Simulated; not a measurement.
Random displacements in ZnSe

These are results of DFT PBE, scalar-relativistic, plane waves, PAW, not measurements. Cutoff 420 eV, Γ-centred 6×6×6 k-points, Gaussian smearing of 0.05 eV. No spin polarisation. Energies are free energies at this smearing, counted from the undisturbed cell; pressure is positive in compression.

Reference structure (relaxed at this level):

```
Zn Se
1.0
     5.73184    0.00000    0.00000
     0.00000   -5.73184    0.00000
     0.00000    0.00000   -5.73184
Zn Se
4 4
Direct
  0.00000 0.00000 0.00000
  0.50000 0.50000 0.00000
  0.50000 0.00000 0.50000
  0.00000 0.50000 0.50000
  0.75000 0.75000 0.75000
  0.25000 0.25000 0.75000
  0.25000 0.75000 0.25000
  0.75000 0.25000 0.25000
```

The atoms are displaced (Å, in the unstrained cell):

```
atom ux uy uz
 Zn1  -0.010   0.093   0.105
 Zn2   0.033  -0.060   0.038
 Zn3   0.027  -0.048  -0.097
 Zn4  -0.120   0.062   0.034
 Se5   0.171  -0.043   0.044
 Se6  -0.022  -0.108  -0.068
 Se7   0.019  -0.030   0.005
 Se8  -0.098   0.133  -0.061
```

The cell is not strained.

(1) What are the energy change, the stress and the forces?

Answers

(1) ΔE = 55.5 meV/atom; stress (xx, yy, zz, yz, xz, xy; compression positive) (0.48, 0.73, 0.94, 0.87, -0.54, -0.98) GPa; gap on the mesh 1.04 eV.
| atom | Fx (eV/Å) | Fy | Fz |
| --- | --- | --- | --- |
| Zn1 | 0.87 | -0.97 | -1.19 |
| Zn2 | 0.17 | -0.09 | -0.41 |
| Zn3 | -0.79 | 0.38 | -0.29 |
| Zn4 | 0.67 | 0.17 | 0.51 |
| Se5 | -1.63 | 0.72 | 0.27 |
| Se6 | 0.00 | 0.49 | 0.36 |
| Se7 | -0.04 | 0.18 | -0.26 |
| Se8 | 0.75 | -0.87 | 1.02 |

Cost: 1 run of about 0.66 core-minutes, on AMD EPYC 9R45 (Zen 5) (shared hosts).